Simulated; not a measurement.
Runs of the program on TaRu. Symmetry: Cmmm, No. 65, orthorhombic system. The conventional cell has a = 3.308 Å, b = 4.683 Å, c = 4.162 Å, α = 90.00°, β = 90.00°, γ = 90.00°. Ta (site symmetry mmm) is surrounded by 4 Ru at 2.66 Å and 4 Ta at 2.87 Å. Ru (site symmetry mmm) has 4 Ta at 2.66 Å and 4 Ru at 2.87 Å as nearest neighbours. The cell comes from a database or a generator and needn't be the stable form of this composition.

```csv
task,level,potentials or basis,cutoff (eV),basis error allowed,pressure (GPa),V0 of scaled cells (Å³/atom),B0 (GPa)
band structure,LDA,"all-electron LAPW, scalar-relativistic",296,0.001 eV/atom,-13.9,-,-
band structure,PBEsol,all-electron PAW datasets made for the crystal,280,-,-8.7,-,-
equation of state,PBEsol,"all-electron LAPW, scalar-relativistic",-,0.0005 eV/atom,-,15.55,262
band structure,PBEsol,"all-electron LAPW, non-relativistic",294,0.001 eV/atom,(a),-,-
equation of state,PBEsol,"all-electron LAPW, scalar-relativistic",-,0.001 eV/atom,-,15.55,262
```

Alike in all rows: no spin polarisation; cell as given; k mesh 10 × 10 × 7; smearing fermi-dirac 0.05 eV.

Q: Fill in the values left out.

A: (a) -0.1.

Caveats: the cell was scaled at fixed shape and fractional positions, which overstates the stiffness of a crystal with free parameters, most of all of layers and chains (some runs); relativity is left out, which matters for the heavier elements (some runs).

Not every run made on this cell is shown here.

Wall time of the runs with 2 atoms in the input: PBEsol band structure (2 runs), 56 to 82 s each; LDA band structure, 84 s; PBEsol equation of state (2 runs), 7.4 to 8.4 min each. They ran on one thread of various Arm Neoverse and Intel Xeon processors. Each time covers all that its run computed. The hosts were shared, and the program was a development build.
